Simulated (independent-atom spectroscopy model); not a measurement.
# Neutron scattering length density of TiSiPt

Material: TiSiPt, density 10.156 g/cm³ (from a DFT-relaxed cell). Calculated from tabulated bound coherent scattering lengths (real part) and cross sections, with absorption scaled as 1/v; nuclear scattering only.

Input settings:

```yaml
task: "neutron"
elements: ["Ti", "Si", "Pt"]
counts: [1, 1, 1]
density: 10.156   # g/cm^3
wavelength: 2.36   # A
hydrogen: "none present"
```

Wavelength 2.36 Å.

```
Scattering length density                                : 2.34 × 10⁻⁶ Å⁻²
Critical q                                               : 0.0109 Å⁻¹
Absorption coefficient                                   : 0.490 cm⁻¹
Incoherent coefficient                                   : 0.0678 cm⁻¹
N × coherent cross section (no crystal structure)        : 0.344 cm⁻¹
1/e length, absorption and incoherent                    : 17.9 mm
X-ray scattering length density at Cu Kα (rₑNΣf₁, Henke) : 70.1 × 10⁻⁶ Å⁻²
```
